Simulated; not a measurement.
A relaxed cell of Mo2C is given with its symmetry left out. It was relaxed at this level from a Materials Project cell.

Theory: DFT PBE, scalar-relativistic, plane waves, PAW. Cutoff 420 eV, Γ-centred mesh, Gaussian smearing, no spin polarisation.

```
CELL_PARAMETERS angstrom
3.05962 0.00000 0.00000
-1.52981 2.64971 0.00000
0.00000 0.00000 4.65858
ATOMIC_POSITIONS crystal
Mo 0.33333 0.66667 0.25002
Mo 0.66667 0.33333 0.74998
C 0.00000 0.00000 0.50000
```

Energies over the elements count from the elements' standard structures at the same level, with no fitted energy shifts.

(1) Find its symmetry and describe it.

(2) What is its formation energy per atom?

(3) Is it a metal?

## Answers

(1) P-3m1 (No. 164), the anti-cadmium iodide type. Conventional cell: a = 3.060 Å, c = 4.659 Å. Mo has 3 C at 2.12 Å and 12 Mo at 2.92–3.06 Å; C is surrounded by 6 Mo at 2.12 Å.

(2) −0.07 eV/atom.

(3) Yes, bands cross the Fermi level on the 18×18×10 mesh.

The last run used an 18×18×10 mesh (in the run's order of axes) for its 3-atom cell and Gaussian smearing of 0.10 eV. The reference form of C is held partly by dispersion forces, which this level lacks. A structure relaxed within its symmetry needn't be a true minimum. Another cell of Mo2C relaxed alike, in Pbcn (a cell as deposited in COD), lies 69 meV/atom lower, so this cell isn't the stable form at this level.

Wall times, where recorded: PBE single point (2 runs, 3 atoms), 1.2 to 3.9 s each; PBE cell relaxation (2 runs, 3 to 12 atoms), 68 s to 4.8 min each. They ran on one thread of Intel Xeon Platinum 8259CL (Skylake/Cascade Lake). Each time covers all that its run computed. The hosts were shared, so the times are rough. The program was a development build.
